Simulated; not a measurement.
Crystal: GaN.

```xyz
2
Lattice="0.0000 2.2535 2.2535 2.2535 0.0000 2.2535 2.2535 2.2535 0.0000" Properties=species:S:1:pos:R:3 pbc="T T T"
Ga    0.0000    0.0000    0.0000
N     1.1268    1.1268    1.1268
```

The cell is a database's computed one.

Base run:

* Program: an electronic-structure code
* Functional: revPBE
* Potentials or basis: all-electron LAPW, scalar-relativistic
* Cutoff: 421 eV (chosen from the basis error)
* Basis error allowed: 0.001 eV/atom
* k mesh: 10 × 10 × 10
* Occupations: fermi-dirac, width 0.05 eV
* Spin: no spin polarisation

Its results: band gap on the k mesh 1.76 eV, direct; pressure 7.9 GPa.

Q: After a change of settings the same cell gave: band gap on the k mesh 1.73 eV, direct; pressure 4.9 GPa. Which change was it?
A. functional from revPBE to BLYP
B. functional from revPBE to r2SCAN
C. functional from revPBE to PBEsol
D. functional from revPBE to PBE

A: D.

PBE binds more tightly than revPBE, so the same cell stands under less pressure.

Run times: 9 timed runs behind this (inputs of 2 atoms) needed 29 to 44 s of wall time each (median 35 s), on one thread of Intel Xeon at 2.5 GHz (Skylake/Cascade Lake). The hosts were shared, so the times are rough. The program was a development build.
